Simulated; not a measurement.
A 3-atom cell of CdCl2 started from a crystallographic database, relaxed with r2SCAN+rVV10, was run in a plane-wave code under altered settings. All numbers are computed, without spin polarisation but where a row says otherwise.

```
CELL_PARAMETERS angstrom
1.91643 1.10645 5.82054
-1.91643 1.10645 5.82054
0.00000 -2.21291 5.82054
ATOMIC_POSITIONS crystal
Cd 0.00000 0.00000 0.00000
Cl 0.25113 0.25113 0.25113
Cl 0.74887 0.74887 0.74887
```

The base run's other keys:
```yaml
kpoints:
  mp_grid: { grid: [4, 4, 4] }
hamiltonian:
  xc: hse06
scf:
  occupations: { method: fixed }
  n_extra_bands: 4
```

It takes 13 iterations with 1453 plane waves at 420 eV and 13 k points, and leaves a mean stress of +1.33 GPa. The gap over this mesh is 4.922 eV.

Outcomes, with energy and stress as changes against the base:

| setting | outcome | ΔF (meV/atom) | Δ mean stress (GPa) | gap on the mesh (eV) | iterations |
| --- | --- | --- | --- | --- | --- |
| PBE hybrid, exx coeff 0.3, omega 0.1 1/Å | converged | – | -0.3 | 5.639 | 16 |
| PBE hybrid, exx coeff 0.05, omega 0.3 1/Å | converged | – | +1.0 | 3.744 | 10 |
| scf.exx.singularity: wigner_seitz | converged | 0.0 | 0.0 | 4.922 | 13 |
| PBE hybrid, exx coeff 0.4, omega 0.1 1/Å | converged | – | -0.7 | 6.379 | 17 |
| hamiltonian.dispersion: d4 | converged | -225 | -1.5 | 4.922 | 13 |

A dash marks a value that wasn't obtained or can't be compared. Stress is positive in compression.

- PBE hybrid, exx coeff 0.3, omega 0.1 1/Å. That is 30 % exact exchange, screened with ω = 0.1 1/Å, against HSE06's 25 % screened at 0.208 1/Å. The mean stress moves by -0.3 GPa and the gap on the mesh by +0.717 eV (to 5.639). Totals of different functionals aren't comparable. The program warns that on this mesh the truncation of the exchange isn't bounded, so part of the change can be an error of the mesh.
- PBE hybrid, exx coeff 0.05, omega 0.3 1/Å. That is 5 % exact exchange, screened with ω = 0.3 1/Å, against HSE06's 25 % screened at 0.208 1/Å. The mean stress moves by +1.0 GPa and the gap on the mesh by -1.177 eV (to 3.744). Totals of different functionals aren't comparable.
- PBE hybrid, exx coeff 0.4, omega 0.1 1/Å. That is 40 % exact exchange, screened with ω = 0.1 1/Å, against HSE06's 25 % screened at 0.208 1/Å. The mean stress moves by -0.7 GPa and the gap on the mesh by +1.457 eV (to 6.379). Totals of different functionals aren't comparable. The program warns that on this mesh the truncation of the exchange isn't bounded, so part of the change can be an error of the mesh.
- hamiltonian.dispersion: d4. The free energy moves by -225 meV an atom, the mean stress by -1.5 GPa and the gap on the mesh by 0.000 eV (to 4.922). A pairwise correction adds to energy, forces and stress and leaves the bands alone.

Within 1 meV an atom, 0.1 GPa and 0.005 eV of the base stay: scf.exx.singularity: wigner_seitz.

Spin-orbit coupling is left out.

The stress of a hybrid is loosely converged in these runs.

The meshes of the hybrids are coarse, so their gaps aren't converged to the digits shown.

Run times: 6 timed runs behind this (inputs of 3 atoms) took 28 to 35 s of wall time each (median 29 s), on 4 threads (processor not recorded). Of these: HSE06 single point, 30 s. Launch command: `dft run input.yaml --threads 4 --pin off --max-ram 3686MiB --backend cpu --events-out ev --progress --plain --runs-dir out`. The program was a development build.
